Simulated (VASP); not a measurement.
# Li3BrO (Pm-3m) in VASP: convergence with k mesh

Aim: find how far k mesh must go before the results for Li3BrO settle, at PBE. This setting moves, with any that are tied to it; all else stays.

All numbers are computed with VASP 6.6.1; they aren't measurements. Logs are shortened: lines on timing, memory, paths and dates and some standing lists are left out, and cuts for length are marked.

## Step 1: The structure

The structure is cubic, space group Pm-3m (No. 221). Conventional cell: a = 4.056 Å, b = 4.056 Å, c = 4.056 Å, α = 90.00°, β = 90.00°, γ = 90.00°. Br (site symmetry m-3m) is surrounded by 12 Li at 2.87 Å. Around O (site symmetry m-3m) lie 6 Li at 2.03 Å. Li (site symmetry 4/mmm) has 2 O at 2.03 Å as nearest neighbours.

## Step 2: With k mesh 2 × 2 × 2

INCAR

```
PREC     = Accurate       # precision mode
ENCUT    = 520            # plane-wave cutoff, eV
EDIFF    = 1E-6           # SCF threshold, eV
ISMEAR   = 0              # smearing method
SIGMA    = 0.02           # smearing width, eV
LREAL    = F              # projectors in reciprocal space
LASPH    = T              # aspherical terms in the spheres
NELM     = 80             # most SCF steps
ALGO     = Fast           # electronic algorithm
ISIF     = 2              # what is computed and relaxed
LWAVE    = F              # write WAVECAR
LCHARG   = F              # write CHGCAR
GGA      = PE             # functional
```

KPOINTS

```
regular mesh
0
Gamma
  2 2 2
```

POSCAR

```
Li3BrO
1.0
    4.0560000000      0.0000000000      0.0000000000
    0.0000000000      4.0560000000      0.0000000000
    0.0000000000      0.0000000000      4.0560000000
Br O Li
1 1 3
Direct
    0.5000000000      0.5000000000      0.5000000000
    0.0000000000      0.0000000000      0.0000000000
    0.0000000000      0.0000000000      0.5000000000
    0.0000000000      0.5000000000      0.0000000000
    0.5000000000      0.0000000000      0.0000000000
```

Potentials or basis: VASP PAW PBE potentials, release 64 (Br, O, Li_sv).

Run with:

```
> cat potpaw_PBE.64/Br/POTCAR potpaw_PBE.64/O/POTCAR potpaw_PBE.64/Li_sv/POTCAR > POTCAR
> mpirun -np 1 vasp_std > vasp.out
```

Wall time 6.1 s (1 thread of Intel Xeon 6975P-C (Granite Rapids), shared host); peak memory 0.15 GiB.

What came out:

```
Free energy            : -20.6185 eV
Band gap on the k mesh : 4.14 eV, indirect (least direct gap 4.39 eV)
```

## Step 3: With k mesh 3 × 3 × 3

INCAR is that of step 2.

KPOINTS

```
regular mesh
0
Gamma
  3 3 3
```

POSCAR is that of step 2.

Potentials or basis: VASP PAW PBE potentials, release 64 (Br, O, Li_sv).

Run with:

```
> cat potpaw_PBE.64/Br/POTCAR potpaw_PBE.64/O/POTCAR potpaw_PBE.64/Li_sv/POTCAR > POTCAR
> mpirun -np 1 vasp_std > vasp.out
```

It took 6.2 s on 1 thread of Intel Xeon 6975P-C (Granite Rapids), shared host; peak memory 0.15 GiB.

Results:

| Quantity | Value |
| --- | --- |
| Free energy | -20.8230 eV |
| Band gap on the k mesh | 4.21 eV, indirect (least direct gap 4.49 eV) |

## Step 4: With k mesh 4 × 4 × 4

INCAR is that of step 3.

KPOINTS

```
regular mesh
0
Gamma
  4 4 4
```

POSCAR is that of step 3.

Run with:

```
> cat potpaw_PBE.64/Br/POTCAR potpaw_PBE.64/O/POTCAR potpaw_PBE.64/Li_sv/POTCAR > POTCAR
> mpirun -np 1 vasp_std > vasp.out
```

Run time: 10 s. Hardware: 1 thread of Intel Xeon 6975P-C (Granite Rapids), shared host; peak memory 0.15 GiB.

Results:

```
Free energy            : -20.8385 eV
Band gap on the k mesh : 4.10 eV, indirect (least direct gap 4.34 eV)
```

## Step 5: With k mesh 5 × 5 × 5

INCAR is that of step 4.

KPOINTS

```
regular mesh
0
Gamma
  5 5 5
```

POSCAR is that of step 4.

Run with:

```
> cat potpaw_PBE.64/Br/POTCAR potpaw_PBE.64/O/POTCAR potpaw_PBE.64/Li_sv/POTCAR > POTCAR
> mpirun -np 1 vasp_std > vasp.out
```

It took 9.7 s on 1 thread of Intel Xeon 6975P-C (Granite Rapids), shared host; peak memory 0.16 GiB.

What came out:

```
Free energy            : -20.8401 eV
Band gap on the k mesh : 4.14 eV, indirect (least direct gap 4.48 eV)
```

## Step 6: With k mesh 6 × 6 × 6

INCAR is that of step 5.

KPOINTS

```
regular mesh
0
Gamma
  6 6 6
```

POSCAR is that of step 5.

Potentials or basis: VASP PAW PBE potentials, release 64 (Br, O, Li_sv).

Run with:

```
> cat potpaw_PBE.64/Br/POTCAR potpaw_PBE.64/O/POTCAR potpaw_PBE.64/Li_sv/POTCAR > POTCAR
> mpirun -np 1 vasp_std > vasp.out
```

It took 15 s on 1 thread of Intel Xeon 6975P-C (Granite Rapids), shared host; peak memory 0.17 GiB.

Results:

```yaml
Free_energy: -20.8402 eV
Band_gap_on_the_k_mesh: 4.09 eV, indirect (least direct gap 4.34 eV)
```

## Step 7: With k mesh 8 × 8 × 8

INCAR is that of step 6.

KPOINTS

```
regular mesh
0
Gamma
  8 8 8
```

POSCAR is that of step 6.

Run with:

```
> cat potpaw_PBE.64/Br/POTCAR potpaw_PBE.64/O/POTCAR potpaw_PBE.64/Li_sv/POTCAR > POTCAR
> mpirun -np 1 vasp_std > vasp.out
```

Wall time 25 s (1 thread of Intel Xeon 6975P-C (Granite Rapids), shared host); peak memory 0.18 GiB.

Results:

* Free energy: -20.8402 eV
* Band gap on the k mesh: 4.10 eV, indirect (least direct gap 4.34 eV)

## Step 8: With k mesh 9 × 9 × 9

INCAR is that of step 7.

KPOINTS

```
regular mesh
0
Gamma
  9 9 9
```

POSCAR is that of step 7.

Run with:

```
> cat potpaw_PBE.64/Br/POTCAR potpaw_PBE.64/O/POTCAR potpaw_PBE.64/Li_sv/POTCAR > POTCAR
> mpirun -np 1 vasp_std > vasp.out
```

Run time: 25 s. Hardware: 1 thread of Intel Xeon 6975P-C (Granite Rapids), shared host; peak memory 0.17 GiB.

What came out:

| Item | Value |
| --- | --- |
| Free energy | -20.8402 eV |
| Band gap on the k mesh | 4.11 eV, indirect (least direct gap 4.42 eV) |

## Step 9: With k mesh 11 × 11 × 11

INCAR is that of step 8.

KPOINTS

```
regular mesh
0
Gamma
  11 11 11
```

POSCAR is that of step 8.

Potentials or basis: VASP PAW PBE potentials, release 64 (Br, O, Li_sv).

Run with:

```
> cat potpaw_PBE.64/Br/POTCAR potpaw_PBE.64/O/POTCAR potpaw_PBE.64/Li_sv/POTCAR > POTCAR
> mpirun -np 1 vasp_std > vasp.out
```

OUTCAR:

```text
PREC = Accurate
   ENCUT = 520
   EDIFF = 1E-6
   ISMEAR = 0
   LREAL = F
   LASPH = T
   NELM = 80
   ISIF = 2
   GGA = PE

 ion  position               nearest neighbor table
   1  0.500  0.500  0.500-
   2  0.000  0.000  0.000-   3 2.03   4 2.03   5 2.03   3 2.03   4 2.03   5 2.03
   3  0.000  0.000  0.500-   2 2.03   2 2.03
   4  0.000  0.500  0.000-   2 2.03   2 2.03
   5  0.500  0.000  0.000-   2 2.03   2 2.03

  LATTYP: Found a simple cubic cell.
 ALAT       =     4.0560000000

  Lattice vectors:

 A1 = (   4.0560000000,   0.0000000000,   0.0000000000)
 A2 = (   0.0000000000,   4.0560000000,   0.0000000000)
 A3 = (   0.0000000000,   0.0000000000,   4.0560000000)

Analysis of symmetry for initial positions (statically):
=====================================================================
 Subroutine PRICEL returns:
 Original cell was already a primitive cell.

 Routine SETGRP: Setting up the symmetry group for a
 simple cubic supercell.

 Subroutine GETGRP returns: Found 48 space group operations
 (whereof 48 operations were pure point group operations)
 out of a pool of 48 trial point group operations.

The static configuration has the point symmetry O_h .

Analysis of symmetry for dynamics (positions and initial velocities):
=====================================================================
 Subroutine PRICEL returns:
 Original cell was already a primitive cell.
[... 164 lines left out ...]

 E-fermi :   1.6608     XC(G=0):  -8.9739

 val. band max:        1.5535691678   @ k =   0.4545   0.4545   0.0000
 cond. band min:       5.6579743833   @ k =   0.0000   0.0000   0.0000
 fundamental gap:      4.1044052155
 Fermi energy:         1.6608332465

 k-point     1 :       0.0000    0.0000    0.0000
  band No.  band energies     occupation
      1     -42.3976      2.00000
      2     -42.3552      2.00000
      3     -42.3552      2.00000
      4     -13.4859      2.00000
      5     -12.6812      2.00000
      6      -1.2307      2.00000
      7      -1.2307      2.00000
      8      -1.2307      2.00000
      9       1.1766      2.00000
     10       1.1766      2.00000
     11       1.1766      2.00000
     12       5.6580      0.00000
     13       7.6976      0.00000
     14       7.6976      0.00000
[... 401 lines left out ...]
      2     -42.3614      2.00000
      3     -42.3562      2.00000
      4     -13.3580      2.00000
      5     -12.7947      2.00000
      6      -1.6812      2.00000
      7      -1.0316      2.00000
      8      -0.9149      2.00000
      9       0.5445      2.00000
     10       0.8942      2.00000
     11       1.1370      2.00000
     12       6.8089      0.00000
     13       7.7096      0.00000
     14       9.4177      0.00000
     15       9.8125      0.00000

 [... further k-points ...]

------------------------ aborting loop because EDIFF is reached ----------------------------------------

  FORCE on cell =-STRESS in cart. coord.  units (eV):
  Direction    XX          YY          ZZ          XY          YZ          ZX
  --------------------------------------------------------------------------------------
  -------------------------------------------------------------------------------------
  Total       -0.9909065     -0.9909065     -0.9909065      0.0000000      0.0000000      0.0000000
  in kB      -23.7930116    -23.7930116    -23.7930116      0.0000000      0.0000000      0.0000000
  external PRESSURE =     -23.7930116 kB  Pullay stress =       0.0000000 kB

 VOLUME and BASIS-vectors are now :
 -----------------------------------------------------------------------------
  energy-cutoff  :      520.00
  volume of cell :       66.73
      direct lattice vectors                 reciprocal lattice vectors
     4.056000000  0.000000000  0.000000000     0.246548323  0.000000000  0.000000000
     0.000000000  4.056000000  0.000000000     0.000000000  0.246548323  0.000000000
     0.000000000  0.000000000  4.056000000     0.000000000  0.000000000  0.246548323

 POSITION                                       TOTAL-FORCE (eV/Angst)
 -----------------------------------------------------------------------------------
      2.02800      2.02800      2.02800         0.000000      0.000000      0.000000
      0.00000      0.00000      0.00000         0.000000      0.000000      0.000000
      0.00000      0.00000      2.02800         0.000000      0.000000      0.000000
      0.00000      2.02800      0.00000         0.000000      0.000000      0.000000
      2.02800      0.00000      0.00000         0.000000      0.000000      0.000000
 -----------------------------------------------------------------------------------
    total drift:                                0.000000     -0.000000      0.000000

  FREE ENERGIE OF THE ION-ELECTRON SYSTEM (eV)
  ---------------------------------------------------
  free  energy   TOTEN  =       -20.8402314749 eV

  energy  without entropy=      -20.8402314749  energy(sigma->0) =      -20.84023147
```

stdout:

```text
POSCAR found type information on POSCAR BrO Li
 POSCAR found :  3 types and       5 ions
 scaLAPACK will be used
 LDA part: xc-table for (Slater+PW92), standard interpolation
 POSCAR, INCAR and KPOINTS ok, starting setup
 FFT: planning ... GRIDC
 FFT: planning ... GRID_SOFT
 FFT: planning ... GRID
 WAVECAR not read
 entering main loop
```

It took 38 s on 1 thread of Intel Xeon 6975P-C (Granite Rapids), shared host; peak memory 0.19 GiB.

Results:

```
Free energy            : -20.8402 eV
Band gap on the k mesh : 4.10 eV, indirect (least direct gap 4.39 eV)
```

## Step 10: Summary

```
      k mesh  energy less the tightest run, at zero smearing (meV/atom)  gap on the mesh (eV)  SCF cycles  CPU time (s)  peak memory (GiB)
   2 × 2 × 2                                                      44.35                 4.144          22           5.7               0.15
   3 × 3 × 3                                                       3.44                 4.214          22           5.8               0.15
   4 × 4 × 4                                                       0.35                 4.097          22           9.9               0.15
   5 × 5 × 5                                                       0.03                 4.137          22           9.3               0.16
   6 × 6 × 6                                                       0.01                 4.095          22            15               0.17
   8 × 8 × 8                                                       0.00                 4.096          22            24               0.18
   9 × 9 × 9                                                       0.00                 4.110          22            25               0.17
11 × 11 × 11                                                       0.00                 4.104          22            38               0.19
```

Against the tightest run, the energy stays within 1 meV/atom from 4 × 4 × 4 on; the gap on the mesh stays within 0.01 eV from 6 × 6 × 6 on. Meshes of other sizes hit other points, so gaps and Fermi surfaces needn't settle smoothly. The tightest run that finished is the yardstick and may itself not be fully converged.

Caveats: the cutoff is under 1.25 times the usual one of these potentials, so pressure, stress and relaxed cells hold a basis-set (Pulay) error; an odd mesh through Γ misses points on the zone boundary, where band edges often lie.
